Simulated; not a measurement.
AgI: equation of state with r2SCAN

Crystal: AgI.

```
I Ag
1.0
     0.00000    3.23650    3.23650
     3.23650    0.00000    3.23650
     3.23650    3.23650    0.00000
I Ag
1 1
Direct
  0.75000 0.75000 0.75000
  0.00000 0.00000 0.00000
```

Measurements of this composition are mostly on another form, of space group No. 229.

- Program: an electronic-structure code
- Task: equation of state
- Functional: r2SCAN
- Potentials or basis: all-electron LAPW, scalar-relativistic
- Basis error allowed: 0.001 eV/atom
- k mesh: 7 × 7 × 7
- Occupations: fermi-dirac, width 0.05 eV
- Spin: no spin polarisation

The equilibrium volume is 35.55 Å³/atom, the bulk modulus is 29 GPa and the pressure derivative of the bulk modulus is 5.4.

Energy against volume, from the lowest point:
```tsv
volume (Å³/atom)	energy (meV/atom)
31.868	43.21
32.546	27.40
33.224	15.63
33.902	7.39
34.580	2.31
35.258	0.00
35.936	0.17
```

All runs of the series together: 2 min on 1 thread of Intel(R) Xeon(R) Processor @ 2.70GHz, on a shared host.

The run has no spin-orbit coupling, so splittings on I are missing. Zero-point motion and thermal expansion aren't in these numbers.
